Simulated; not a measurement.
# TaTi (Cmmm): notebook

One crystal, TaTi, is run at these levels: r2SCAN; tasks: single point, equation of state.

Everything below comes from runs of the program. Logs are shortened: lines on timing, memory, paths and dates and some standing lists are left out, and cuts for length are marked.

## Step 1: The crystal as given

The structure is orthorhombic, space group Cmmm (No. 65). The conventional cell has a = 3.266 Å, b = 4.595 Å, c = 4.684 Å, α = 90.00°, β = 90.00°, γ = 90.00°. Ta (site symmetry mmm) is surrounded by 4 Ta at 2.82 Å and 4 Ti at 2.86 Å. Ti (site symmetry mmm) has 4 Ti at 2.82 Å and 4 Ta at 2.86 Å as nearest neighbours.

The cell comes from a database or a generator and needn't be the stable form of this composition.

## Step 2: Single point, r2SCAN, 16.52 Å³/atom (volume scaled by 0.94)

input.yaml

```yaml
crystal:
  lattice:
    - [1.5995423285, -2.2505918848, 0.0]
    - [1.5995423285, 2.2505918848, 0.0]
    - [0.0, 0.0, 4.5885073962]
  atoms:
    - { symbol: Ta, position: [0.0, 0.0, 0.0] }
    - { symbol: Ti, position: [0.5, 0.5, 0.5] }
hamiltonian:
  xc: r2scan
  pseudopotentials: { kind: paw }
kpoints:
  mp_grid: { grid: [10, 10, 6] }
scf:
  occupations: { method: fermi_dirac, width: 0.05 }
output:
  forces: true
  stress: true
  eigenvalues: true
  write_density: true
  write_potential: true
  elf: true
  volumetric_format: npy
```

Potentials or basis: built-in PAW.

Launch:

```bash
dft run input.yaml --threads 2 --pin off --max-ram 5632MiB --backend cpu --events-out ev --progress --plain --runs-dir out
```

Standard output:

```text
Warning: RAYON_NUM_THREADS=2 ignored (pool sized by the plan → 2); use --threads N
Engine: dft, aarch64-unknown-linux-gnu
Pseudopotentials: kind: paw
Pseudopotential: Ta, paw, valence charge 13, recommended cutoff 500 eV (meta_gga), Ta.paw
Pseudopotential: Ti, paw, valence charge 12, recommended cutoff 500 eV (meta_gga), Ti.paw
Functional definition: r2SCAN
  parameter k0 = 0.174
  parameter k1 = 0.065
  parameter a1 = 4.9479
  exchange = r2scan_x(k0 = k0, k1 = k1, a1 = a1)
  correlation = r2scan_c
Crystal: 2 atoms, lattice volume = 33.036 Å³
Basis set: ecut = 500 eV, 833 PW (Γ), exchange–correlation on 96×96×144 points (64 copies of the dense FFT grid, shifted against one another)
Bands: 17, of which v1, the nominal top of the filled ones, is band 13 counted from 1 (12 counted from 0)
Symmetry: 8 space group operations
Space group: Cmmm (ITA 65), of the structure as read, at distance tolerance 3.2e-5 Å
k-points: 124 of 600
Non-local potential: Ta, projectors of the file, l = 0: 3, l = 1: 2, l = 2: 2, l = 3: 1
Non-local potential: Ti, projectors of the file, l = 0: 3, l = 1: 2, l = 2: 3, l = 3: 1
PAW form: soft (Blöchl's): semilocal exchange-correlation on the pseudo side does not see the compensation charge
PAW frozen core: Ta, regenerated for the run's functional (the file was generated under x = pbe(κ = 0.804, μ = 0.2195149727645171), c = pbe(β = 0.06672455060314922))
PAW frozen core: Ti, regenerated for the run's functional (the file was generated under x = pbe(κ = 0.804, μ = 0.2195149727645171), c = pbe(β = 0.06672455060314922))
PAW one-centre angular grid: Ta, 590 points (default); XC on 160 Gauss nodes
PAW one-centre angular grid: Ti, 590 points (default); XC on 160 Gauss nodes
Initial density: superposition of atomic densities (neutral atoms: chi_scale 0, normalization atom), corrected by the library's trained network
Initial wavefunctions: pseudopotential atomic-orbital guess
Functional: x = r2scan, c = r2scan; τ floored in thin density (d = 2e-4 eV/Å³)
SCF iter   1: F=—  HF=-12448.485451 eV  |F-HF|=—  |Δ(HF+E_count)|=         —  Δρ=2.93e-2  dr2=6.94e-1  dr2_τ=4.33e-2  ethr=1.77e-3  ⟨swp⟩=5.4  Hψ=9172  notcnv=0
preconditioner: auto → none  [metal: Δε(μ)=0.012 eV  Ē_g=4.578 eV  σ=0.050 eV  W_gap=0.06  n_scr=6 (ndim 8)  ℏωp=19.4 eV  f_vac=0.000  D(μ)=2.92/eV (n_scr^D=36)  sad-step TF]
SCF iter   2: F=—  HF=-12448.491653 eV  |F-HF|=—  |Δ(HF+E_count)|=   6.20e-3  Δρ=1.72e-2  dr2=2.09e-1  dr2_τ=3.08e-2  ethr=1.77e-3  ⟨swp⟩=2.0  Hψ=3602  notcnv=0  defer=2
SCF iter   3: F=—  HF=-12448.483247 eV  |F-HF|=—  |Δ(HF+E_count)|=   8.41e-3  Δρ=3.23e-3  dr2=1.53e-3  dr2_τ=2.89e-4  ethr=8.35e-4  ⟨swp⟩=2.0  Hψ=2787  notcnv=0  defer=2
SCF iter   4: F=—  HF=-12448.485443 eV  |F-HF|=—  |Δ(HF+E_count)|=   2.20e-3  Δρ=2.26e-3  dr2=3.96e-3  dr2_τ=1.22e-4  ethr=6.11e-6  ⟨swp⟩=2.0  Hψ=4084  notcnv=0  defer=2
SCF iter   5: F=—  HF=-12448.485153 eV  |F-HF|=—  |Δ(HF+E_count)|=   2.90e-4  Δρ=3.64e-4  dr2=1.32e-4  dr2_τ=3.24e-6  ethr=6.11e-6  ⟨swp⟩=1.9  Hψ=2346  notcnv=0  defer=2
SCF iter   6: F=—  HF=-12448.485152 eV  |F-HF|=—  |Δ(HF+E_count)|=   4.55e-7  Δρ=3.21e-4  dr2=1.15e-4  dr2_τ=3.23e-6  ethr=5.29e-7  ⟨swp⟩=1.9  Hψ=2486  notcnv=0  defer=2
SCF iter   7: F=—  HF=-12448.485145 eV  |F-HF|=—  |Δ(HF+E_count)|=   7.67e-6  Δρ=1.19e-4  dr2=1.48e-5  dr2_τ=1.76e-8  ethr=4.59e-7  ⟨swp⟩=1.0  Hψ=2106  notcnv=0  defer=2
SCF iter   8: F=—  HF=-12448.485147 eV  |F-HF|=—  |Δ(HF+E_count)|=   2.28e-6  Δρ=3.07e-5  dr2=1.06e-6  dr2_τ=1.58e-9  ethr=5.92e-8  ⟨swp⟩=1.1  Hψ=2118  notcnv=0  defer=2
SCF iter   9: F=-12448.485147 eV  HF=-12448.485147 eV  |F-HF|=1.30e-9  |Δ(HF+E_count)|=   6.76e-8  Δρ=1.68e-6  dr2=2.06e-9  dr2_τ=3.67e-10  ethr=4.00e-10  ⟨swp⟩=7.1  Hψ=11883  notcnv=0
the search or the solves at the SCF's close seem to have found levels that the self-consistency loop had missed (the run counts 1). By its estimate they hold under 1e-12 electrons; where the run keeps them, the occupations were computed again with them
SCF 1 converged in 9 iterations: F = -12448.485147 eV  dr2 = 2.06e-9
SCF converged after 9 iterations
Free energy (F): -12448.485147 eV
Harris-Foulkes:  -12448.485147 eV  (|F-HF|=1.30e-9)
Internal energy: -12448.455188 eV  (E = F + TS)
E sigma→0 (E₀):  -12448.470168 eV
Entropy (-TS):   -0.029959 eV (-14.979 meV/atom)
Fermi energy:    17.147657 eV
--- Per-component energies (eV) ---
  E_band       = -254.206927
  E_kinetic    = 643.859468
  E_local      = -1281.057515  (includes V_loc(G=0)·N_el)
  E_nonlocal   = 23.346855
  E_hartree    = 498.763789
  E_xc         = -298.599762
  E_vxc        = -356.895797  (∫ρ·V_xc dr)
  E_paw        = -9480.421538  (= ΣΔE_a)
  E_vpaw       = -301.546405  (= ΣTr[D̂ρ^β])
  E_aug_tail   = 0.000179  (compensation charges beyond the density's cutoff)
  E_vtau       = 20.558879  (kinetic-family band-sum trace: ∫τ·v_τ [+ j·A + Jᵃ·Aᵃ] dr)
  E_ewald      = -2553.336925
  E_core_change = -1.009737  (= ΣΔE_core)
  E_smearing   = -0.029959  (= −TS)
  E_closure    = 0.000000  (closes the sum)
  Σ components = -12448.485147   (vs F -12448.485147, Δ=0.00e0)
--- Forces (eV/Å), atoms counted from 1 ---
  atom   1  Ta     0.00000000     0.00000000     0.00000000
  atom   2  Ti     0.00000000     0.00000000     0.00000000
  max |Σ_I F_I| component: 2.47e-32 eV/Å
--- Stress (GPa, compression-positive) ---
       10.828837       0.000000      -0.000000
        0.000000      11.774022       0.000000
       -0.000000       0.000000       9.320618
  P = ⅓ Tr σ = 10.6412 GPa (106.412 kbar)
--- Band table (eV; the first three rows and the last of 124) ---
  k-point 0: bands = ["-51.5315", "-41.5500", "-17.8458", "-17.0040", "-16.6834", "-16.4650", "-16.4265", "-16.3816", "9.5073", "13.3315", "15.9375", "18.1144", "18.1707", "18.3521", "18.4661", "20.2898", "20.4034"]
  k-point 1: bands = ["-51.5314", "-41.5504", "-17.7913", "-16.9927", "-16.6833", "-16.5289", "-16.4390", "-16.3816", "9.7725", "13.3220", "16.0303", "17.9111", "17.9715", "18.1119", "18.5890", "20.2094", "20.3924"]
  k-point 2: bands = ["-51.5312", "-41.5513", "-17.6618", "-16.9684", "-16.6832", "-16.6772", "-16.4658", "-16.3817", "10.4530", "13.1241", "16.2672", "17.1268", "17.6370", "17.8263", "19.2448", "20.0210", "20.3711"]
  k-point 123: bands = ["-51.3599", "-41.3998", "-18.1143", "-17.5465", "-17.3028", "-17.0977", "-16.7736", "-16.6209", "13.6360", "14.8291", "15.3158", "16.0623", "18.4949", "18.4990", "19.1250", "19.4580", "21.7984"]
```

It took 9.8 s on 2 threads of Arm Neoverse N1, shared host; peak memory 0.47 GiB.

What came out:

| Property | Result |
| --- | --- |
| Free energy | -12448.4851 eV |
| Pressure | 10.6 GPa |
| Band gap on the k mesh | none (metal or under the smearing width) |

Caveat: the PAW data sets come from PBE, with cores solved anew for the run's functional, which leaves a small shift of forces and pressure.

## Step 3: Single point, r2SCAN, 16.87 Å³/atom (volume scaled by 0.96)

input.yaml

```yaml
crystal:
  lattice:
    - [1.6108070822, -2.2664416456, 0.0]
    - [1.6108070822, 2.2664416456, 0.0]
    - [0.0, 0.0, 4.6208218932]
  atoms:
    - { symbol: Ta, position: [0.0, 0.0, 0.0] }
    - { symbol: Ti, position: [0.5, 0.5, 0.5] }
hamiltonian:
  xc: r2scan
  pseudopotentials: { kind: paw }
kpoints:
  mp_grid: { grid: [10, 10, 6] }
scf:
  occupations: { method: fermi_dirac, width: 0.05 }
output:
  forces: true
  stress: true
  eigenvalues: true
```

Potentials or basis: built-in PAW.

Launch:

```bash
dft run input.yaml --threads 2 --pin off --max-ram 5632MiB --backend cpu --events-out ev --progress --plain --runs-dir out
```

It took 7.7 s on 2 threads of Arm Neoverse N1, shared host; peak memory 0.46 GiB.

It converged, with:

* Free energy: -12448.5233 eV
* Pressure: 6.8 GPa
* Band gap on the k mesh: none (metal or under the smearing width)

Caveat: the PAW data sets come from PBE, with cores solved anew for the run's functional, which leaves a small shift of forces and pressure.

## Step 4: Single point, r2SCAN, 17.22 Å³/atom (volume scaled by 0.98)

Edit input.yaml of step 3 so:

```diff
@@ -2,5 +2,5 @@
   lattice:
-    - [1.6108070822, -2.2664416456, 0.0]
-    - [1.6108070822, 2.2664416456, 0.0]
-    - [0.0, 0.0, 4.6208218932]
+    - [1.6219164476, -2.2820727716, 0.0]
+    - [1.6219164476, 2.2820727716, 0.0]
+    - [0.0, 0.0, 4.6526906375]
   atoms:
```

Launch:

```bash
dft run input.yaml --threads 2 --pin off --max-ram 5632MiB --backend cpu --events-out ev --progress --plain --runs-dir out
```

Run time: 7.9 s. Hardware: 2 threads of Arm Neoverse N1, shared host; peak memory 0.46 GiB.

It converged, with:

```yaml
Free_energy: -12448.5453 eV
Pressure: 3.3 GPa
Band_gap_on_the_k_mesh: none (metal or under the smearing width)
```

Caveat: the PAW data sets come from PBE, with cores solved anew for the run's functional, which leaves a small shift of forces and pressure.

## Step 5: Single point, r2SCAN, 17.57 Å³/atom

Edit input.yaml of step 4 so:

```diff
@@ -2,5 +2,5 @@
   lattice:
-    - [1.6219164476, -2.2820727716, 0.0]
-    - [1.6219164476, 2.2820727716, 0.0]
-    - [0.0, 0.0, 4.6526906375]
+    - [1.632875675, -2.29749265, 0.0]
+    - [1.632875675, 2.29749265, 0.0]
+    - [0.0, 0.0, 4.68412869]
   atoms:
```

Launch:

```bash
dft run input.yaml --threads 2 --pin off --max-ram 5632MiB --backend cpu --events-out ev --progress --plain --runs-dir out
```

Run time: 7.9 s. Hardware: 2 threads of Arm Neoverse N1, shared host; peak memory 0.46 GiB.

It converged, with:

| Quantity | Value |
| --- | --- |
| Free energy | -12448.5523 eV |
| Pressure | 0.0 GPa |
| Band gap on the k mesh | none (metal or under the smearing width) |

Caveat: the PAW data sets come from PBE, with cores solved anew for the run's functional, which leaves a small shift of forces and pressure.

## Step 6: Single point, r2SCAN, 17.92 Å³/atom (volume scaled by 1.02)

Edit input.yaml of step 5 so:

```diff
@@ -2,5 +2,5 @@
   lattice:
-    - [1.632875675, -2.29749265, 0.0]
-    - [1.632875675, 2.29749265, 0.0]
-    - [0.0, 0.0, 4.68412869]
+    - [1.6436897363, -2.3127082765, 0.0]
+    - [1.6436897363, 2.3127082765, 0.0]
+    - [0.0, 0.0, 4.7151503139]
   atoms:
```

Potentials or basis: built-in PAW.

Launch:

```bash
dft run input.yaml --threads 2 --pin off --max-ram 5632MiB --backend cpu --events-out ev --progress --plain --runs-dir out
```

Run time: 7.8 s. Hardware: 2 threads of Arm Neoverse N1, shared host; peak memory 0.46 GiB.

Results (log left out):

| Item | Value |
| --- | --- |
| Free energy | -12448.5456 eV |
| Pressure | -3.0 GPa |
| Band gap on the k mesh | none (metal or under the smearing width) |

Caveat: the PAW data sets come from PBE, with cores solved anew for the run's functional, which leaves a small shift of forces and pressure.

## Step 7: Single point, r2SCAN, 18.28 Å³/atom (volume scaled by 1.04)

Edit input.yaml of step 6 so:

```diff
@@ -2,5 +2,5 @@
   lattice:
-    - [1.6436897363, -2.3127082765, 0.0]
-    - [1.6436897363, 2.3127082765, 0.0]
-    - [0.0, 0.0, 4.7151503139]
+    - [1.6543633454, -2.3277262836, 0.0]
+    - [1.6543633454, 2.3277262836, 0.0]
+    - [0.0, 0.0, 4.745769031]
   atoms:
```

Launch:

```bash
dft run input.yaml --threads 2 --pin off --max-ram 5632MiB --backend cpu --events-out ev --progress --plain --runs-dir out
```

Wall time 8.7 s (2 threads of Arm Neoverse N1, shared host); peak memory 0.47 GiB.

The run converged. Its results:

```
Free energy            : -12448.5263 eV
Pressure               : -5.8 GPa
Band gap on the k mesh : none (metal or under the smearing width)
```

Caveat: the PAW data sets come from PBE, with cores solved anew for the run's functional, which leaves a small shift of forces and pressure.

## Step 8: Single point, r2SCAN, 18.63 Å³/atom (volume scaled by 1.06)

Edit input.yaml of step 7 so:

```diff
@@ -2,5 +2,5 @@
   lattice:
-    - [1.6543633454, -2.3277262836, 0.0]
-    - [1.6543633454, 2.3277262836, 0.0]
-    - [0.0, 0.0, 4.745769031]
+    - [1.6649009757, -2.3425529654, 0.0]
+    - [1.6649009757, 2.3425529654, 0.0]
+    - [0.0, 0.0, 4.7759976742]
   atoms:
@@ -19 +19,5 @@
   eigenvalues: true
+  write_density: true
+  write_potential: true
+  elf: true
+  volumetric_format: npy
```

Launch:

```bash
dft run input.yaml --threads 2 --pin off --max-ram 5632MiB --backend cpu --events-out ev --progress --plain --runs-dir out
```

Wall time 10 s (2 threads of Arm Neoverse N1, shared host); peak memory 0.47 GiB.

Results (log left out):

```yaml
Free_energy: -12448.4954 eV
Pressure: -8.3 GPa
Band_gap_on_the_k_mesh: none (metal or under the smearing width)
```

Caveat: the PAW data sets come from PBE, with cores solved anew for the run's functional, which leaves a small shift of forces and pressure.

## Step 9: Equation of state, r2SCAN

Potentials or basis: built-in PAW.

No new run: the results of the series are fitted here.

Results:

```yaml
Equilibrium_volume: 17.57 Å³/atom
Bulk_modulus_at_fixed_shape_and_positions: 156 GPa
Pressure_derivative_of_the_bulk_modulus: 3.2
```

Energy against volume, from the lowest point:
```csv
volume (Å³/atom),energy (meV/atom)
16.518,33.58
16.870,14.50
17.221,3.53
17.573,0.00
17.924,3.35
18.276,13.01
18.627,28.45
```

Caveat: the cell was scaled at fixed shape and fractional positions, which overstates the stiffness of a crystal with free parameters, most of all of layers and chains; the PAW data sets were made with another functional, which shifts forces and pressure a little.
